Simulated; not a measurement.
BPO4 (started from an entry of an open crystallographic database), relaxed with r2SCAN: 6 runs in a PAW code, each a construction of maximally localised Wannier functions. It is tetragonal, I-4 (No. 82); a = 4.352 Å, c = 6.658 Å in the conventional setting, 10.51 Å³ an atom. B has 4 O at 1.46 Å; P has 4 O at 1.53 Å; O has 1 B at 1.46 Å and 1 P at 1.53 Å. Calculated for a static, non-magnetic cell.

```yaml
crystal:
  lattice:
    - [-2.17586, 2.17586, 3.32893]
    - [2.17586, -2.17586, 3.32893]
    - [2.17586, 2.17586, -3.32893]
  atoms:
    - { symbol: B, position: [0.75000, 0.25000, 0.50000] }
    - { symbol: P, position: [0.00000, 0.00000, 0.00000] }
    - { symbol: O, position: [0.38552, 0.26563, 0.39742] }
    - { symbol: O, position: [0.73437, 0.13178, 0.11989] }
    - { symbol: O, position: [0.86822, 0.98810, 0.60258] }
    - { symbol: O, position: [0.01190, 0.61448, 0.88011] }
```

Windows count from the top of the filled bands; a dash means that no such window was set (without an outer window there is no disentanglement). Rows marked drawn have settings drawn at random (some not listed).

| functional | SCF mesh | trial orbitals | functions | mesh | window (eV) | frozen (eV) | settings | Ω total (Å²) | Ω invariant (Å²) | largest spread (Å²) | least projectability | interpolation miss of the model's filled bands (eV, to the nearest computed level) |
| --- | --- | --- | --- | --- | --- | --- | --- | --- | --- | --- | --- | --- |
| PBE | 6×6×6 | O s, O p | 16 | 6×6×6 | – | – | chosen | 9.17 | 7.62 | 0.62 | 0.89 | 0.000 |
| PBE | 6×6×6 | O s, O p | 16 | 4×4×4 | – | – | drawn | 9.01 | 7.45 | 0.60 | 0.89 | 0.004 |
| PBE | 6×6×6 | O s, O p | 16 | 8×8×8 | – | – | chosen | 9.23 | 7.68 | 0.62 | 0.89 | 0.000 |
| PBE | 6×6×6 | O p | 12 | 6×6×6 | – | – | chosen | 9.61 | 9.53 | 0.85 | 0.66 | 0.000 |
| r2SCAN | 6×6×6 | O s, O p | 16 | 6×6×6 | – | – | chosen | 9.00 | 7.47 | 0.60 | 0.90 | 0.000 |
| r2SCAN | 6×6×6 | O p | 12 | 6×6×6 | – | – | chosen | 9.41 | 9.33 | 0.83 | 0.68 | 0.000 |

For O s, O p with PBE the spread goes 9.17 Å² (6×6×6), 9.23 Å² (8×8×8): finite differences on a coarse mesh understate it.

Cost: 6 timed runs behind this (inputs of 6 atoms) needed 4.8 to 13 s of wall time each (median 8.4 s), on 2 threads of AMD EPYC 7R13 (Zen 3). Launch command: `dft run input.yaml --threads 2 --pin off --max-ram 20275MiB --backend cpu --events-out ev --progress --plain --runs-dir out`. The hosts were shared with other jobs. The program was a development build.
